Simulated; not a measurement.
## Varying the input for MnO2

The reference input for the program (plane-wave DFT with PAW):

```yaml
crystal:
  lattice:
    - [1.4284348394, 0.824707239, 4.5839315268]
    - [-1.4284348394, 0.824707239, 4.5839315268]
    - [0.0, -1.6494144781, 4.5839315268]
  atoms:
    - { symbol: Mn, position: [0.0, 0.0, 0.0], spin: 4.0 }
    - { symbol: O, position: [0.26436449, 0.26436449, 0.26436449] }
    - { symbol: O, position: [0.73563551, 0.73563551, 0.73563551] }
basis:
  ecutwfc: 420
kpoints:
  mp_grid: { grid: [6, 6, 6] }
hamiltonian:
  xc: pbe
scf:
  occupations: { method: gaussian, width: 0.1 }
  lower_state_search: "off"
output:
  forces: true
  stress: true
  eigenvalues: true
  populations: true
magnetization:
  spin_polarized: true
```

Command:

```bash
dft run input.yaml --threads 1 --pin off --max-ram 1331MiB --backend cpu --events-out ev --progress --plain --runs-dir out
```

The run converges in 13 SCF iterations on 32 irreducible k-points: pressure 4.97 GPa, largest force 0.213 eV/Å, gap on the sampled k-points 0.90 eV, cell moment 3.00 μB. The run took 5.5 s on 1 thread of Intel(R) Xeon(R) Platinum 8259CL CPU @ 2.50GHz (Skylake/Cascade Lake), with other jobs on the host, peak memory 0.36 GiB.

Settings here are deliberately varied, not converged. Each trial's input is given as a difference from the reference's; energies are extrapolated to zero smearing where there is one, and pressure is positive in compression. Charged cells sit in a uniform background, and their pressures hang on that convention.

Question: Trial 1:

```diff
 crystal:
   lattice:
-    - [1.4284348394, 0.824707239, 4.5839315268]
-    - [-1.4284348394, 0.824707239, 4.5839315268]
-    - [0.0, -1.6494144781, 4.5839315268]
+    - [1.381178823, 0.7974239652, 4.432284187]
+    - [-1.381178823, 0.7974239652, 4.432284187]
+    - [0.0, -1.5948479305, 4.432284187]
 hamiltonian:
-  xc: pbe
+  xc: pbe+u
 scf:
+  n_extra_bands: 1
+  mixing: { beta: 0.49, ndim: 12, preconditioner: none }
+  initial_density: { chi_scale: 0, normalization: atom }
+  max_iter: 58
```

What does the program give?

Answer: The program refuses the input:

```text
Error: YAML parse error: error: line 15 column 7: hamiltonian.xc: unknown variant `pbe+u`, expected one of `lda`, `lda-pw`, `pw92`, `pbe`, `pbesol`, `rpbe`, `revpbe`, `blyp`, `pbe0`, `revpbe0`, `b3lyp`, `b3lyp5`, `hse06`, `wpbeh`, `hiss`, `lc_wpbe`, `cam_b3lyp`, `hf`, `r2scan` …
```

Next try, with these keys changed back:

```diff
 hamiltonian:
-  xc: pbe+u
+  xc: pbe
```

The program refuses the input:

```text
Error: inconsistent input (scf.n_extra_bands): n_bands = 15 cannot host the net starting moment |Σ_I m_I| = 4.0000 μB: with N_el = 27 the majority spin channel must hold (N_el + |M|)/2 = 15.5000 electrons at no more than one per band — at least 16 bands (15 bands cap the reachable moment at 2·n_bands − N_el = 3.0000 μB) …
```

Next try, with these keys changed back:

```diff
 scf:
-  n_extra_bands: 1
```

The run converges in 15 SCF iterations on 32 irreducible k-points: energy 110 meV per atom above the reference, pressure 31.43 GPa, largest force 1.915 eV/Å, gap on the sampled k-points 0.53 eV, cell moment 3.00 μB. It took 5.7 s.

Question: Trial 2:

```diff
 hamiltonian:
-  xc: pbe
+  xc: pbesol
```

What does the program give?

Answer: The run converges in 11 SCF iterations on 32 irreducible k-points: pressure -1.98 GPa, largest force 0.166 eV/Å, gap on the sampled k-points 0.78 eV, cell moment 3.00 μB. It took 5.5 s.

Question: Trial 3:

```diff
 basis:
+  ecutrho_ratio: 3
+  xc_grid: 3
 kpoints:
-  mp_grid: { grid: [6, 6, 6] }
+  mp_grid: { grid: [5, 2, 1] }
 scf:
-  occupations: { method: gaussian, width: 0.1 }
+  occupations: { method: cold }
+  convergence: { dr2_threshold: "1e-12 eV" }
```

What happens?

Answer: The run converges in 15 SCF iterations on 6 irreducible k-points: energy 14.1 meV per atom above the reference, pressure 5.15 GPa, largest force 0.062 eV/Å, gap on the sampled k-points 1.20 eV, cell moment 3.00 μB. It took 2.5 s. It warns that the density cutoff lies under the recommended one; that the state wasn't tested for a lower one; that the mesh lowers the symmetry.

Question: Trial 4:

```diff
 kpoints:
-  mp_grid: { grid: [6, 6, 6] }
+  mp_grid: { kspacing: 0.72 }
 hamiltonian:
-  xc: pbe
+  xc: lda
 scf:
-  occupations: { method: gaussian, width: 0.1 }
+  occupations: { method: fermi_dirac }
+  max_iter: 30
+  convergence: { dr2_threshold: "1e-9 eV" }
```

What does the program give?

Answer: The run converges in 14 SCF iterations on 13 irreducible k-points: pressure -8.61 GPa, largest force 0.572 eV/Å, cell moment 2.99 μB. It took 2.6 s. It warns that the SCF threshold is loose for the stress.

Question: Trial 5:

```diff
 crystal:
   lattice:
-    - [1.4284348394, 0.824707239, 4.5839315268]
-    - [-1.4284348394, 0.824707239, 4.5839315268]
-    - [0.0, -1.6494144781, 4.5839315268]
+    - [1.3243818119, 0.7646321956, 4.2500192336]
+    - [-1.3243818119, 0.7646321956, 4.2500192336]
+    - [0.0, -1.5292643913, 4.2500192336]
 basis:
-  ecutwfc: 420
+  ecutwfc: 0
 hamiltonian:
-  xc: pbe
+  xc: pbesol
 scf:
+  eigensolver: { kind: davidson }
+  max_iter: 98
```

How does this run end?

Answer: The program refuses the input:

```text
Error: invalid value for `basis.ecutwfc`: must be finite and > 0; got 0 eV
```

Next try, with these keys changed back:

```diff
 basis:
-  ecutwfc: 0
+  ecutwfc: 420
```

The run converges in 11 SCF iterations on 32 irreducible k-points: pressure 71.33 GPa, largest force 4.288 eV/Å, no gap, cell moment 2.89 μB. It took 7.2 s.

Question: Trial 6:

```diff
-basis:
-  ecutwfc: 420
+basis: {}
 hamiltonian:
+  pseudopotentials: { kind: nc }
 scf:
-  occupations: { method: gaussian, width: 0.1 }
+  occupations: { method: fermi_dirac, width: "1000 K" }
```

How does this run end?

Answer: The run converges in 13 SCF iterations on 32 irreducible k-points: at 1306 eV, the cutoff that these potentials take when none is typed, pressure 5.08 GPa, largest force 0.199 eV/Å, gap on the sampled k-points 0.88 eV, cell moment 3.00 μB. It took 18 s.

Question: Trial 7:

```diff
 basis:
-  ecutwfc: 420
+  ecutwfc: "18 Ha"
 scf:
+  mixing: { algorithm: msr1, preconditioner: local_kerker }
+  max_iter: 55
```

What happens?

Answer: The run converges in 12 SCF iterations on 32 irreducible k-points: energy 4.03 meV per atom below the reference, pressure 4.99 GPa, largest force 0.214 eV/Å, gap on the sampled k-points 0.90 eV, cell moment 3.00 μB. It took 7.6 s.

Question: Trial 8:

```diff
+total_charge: 2
 hamiltonian:
-  xc: pbe
+  xc: pbesol
```

How does this run end?

Answer: The run converges in 19 SCF iterations on 32 irreducible k-points: pressure 9.78 GPa (with the neutralising background of the charged cell), largest force 0.034 eV/Å, no gap, cell moment 1.00 μB. It took 6.2 s.

Question: Trial 9:

```diff
 kpoints:
-  mp_grid: { grid: [6, 6, 6] }
+  mp_grid: { grid: [2, 5, 4] }
 hamiltonian:
-  xc: pbe
+  xc: lda
+  hubbard: { sites: [{ species: Mn, l: d, u_eff: 4.2 }], projectors: atomic }
+  dispersion: rvv10
 scf:
+  max_iter: 82
```

How does this run end?

Answer: The program refuses the input:

```text
Error: inconsistent input (hamiltonian.dispersion, hamiltonian.xc): `dispersion: rvv10` has no canonical (b, C) pairing for the chosen semilocal exchange/correlation — only rPW86-x + PBE96-c (the original rVV10) and r²SCAN are tabulated
```

Next try, with these keys changed back:

```diff
 hamiltonian:
-  dispersion: rvv10
```

The run converges in 11 SCF iterations on 22 irreducible k-points: pressure -1.64 GPa, largest force 0.223 eV/Å, gap on the sampled k-points 1.57 eV, cell moment 3.00 μB. It took 4.1 s. It warns that the mesh lowers the symmetry. Under a U the state reached may not be the lowest.

Question: Trial 10 (one atom moved):

```diff
 crystal:
   atoms:
-    - { symbol: Mn, position: [0.0, 0.0, 0.0], spin: 4.0 }
+    - { symbol: Mn, position: [0.036358891, 0.036358891, 0.036358891], spin: 4.0 }
 basis:
+  xc_grid: 3
 kpoints:
-  mp_grid: { grid: [6, 6, 6] }
+  mp_grid: { grid: [1, 1, 1], shift: [0.5, 0.5, 0.5] }
 scf:
-  occupations: { method: gaussian, width: 0.1 }
+  occupations: { method: fermi_dirac }
+  mixing: { algorithm: anderson, beta: 0.1, q_tf: 0.78 }
+  initial_density: { chi_scale: 0, normalization: atom }
+  max_iter: 53
```

What happens?

Answer: The run converges in 25 SCF iterations on 1 irreducible k-point: energy 1.44 eV per atom above the reference, pressure 16.45 GPa, largest force 2.094 eV/Å, cell moment 2.99 μB. It took 2 s. It warns that the state wasn't tested for a lower one.

Question: Trial 11:

```diff
-basis:
-  ecutwfc: 420
+basis: {}
 kpoints:
-  mp_grid: { grid: [6, 6, 6] }
+  mp_grid: { grid: [3, 4, 5] }
+accuracy: high
```

What does the program give?

Answer: The run converges in 15 SCF iterations on 31 irreducible k-points: energy 0.64 meV per atom below the reference, pressure 4.93 GPa, largest force 0.220 eV/Å, gap on the sampled k-points 0.88 eV, cell moment 3.00 μB. It took 6.9 s. It warns that the mesh lowers the symmetry.

Question: Trial 12:

```diff
 scf:
-  lower_state_search: "off"
+  lower_state_search: heavy
+  max_iter: 65
```

What happens?

Answer: The program refuses the input:

```text
Error: YAML parse error: error: line 18 column 3: unknown variant `heavy`, expected one of off, light, standard, full
```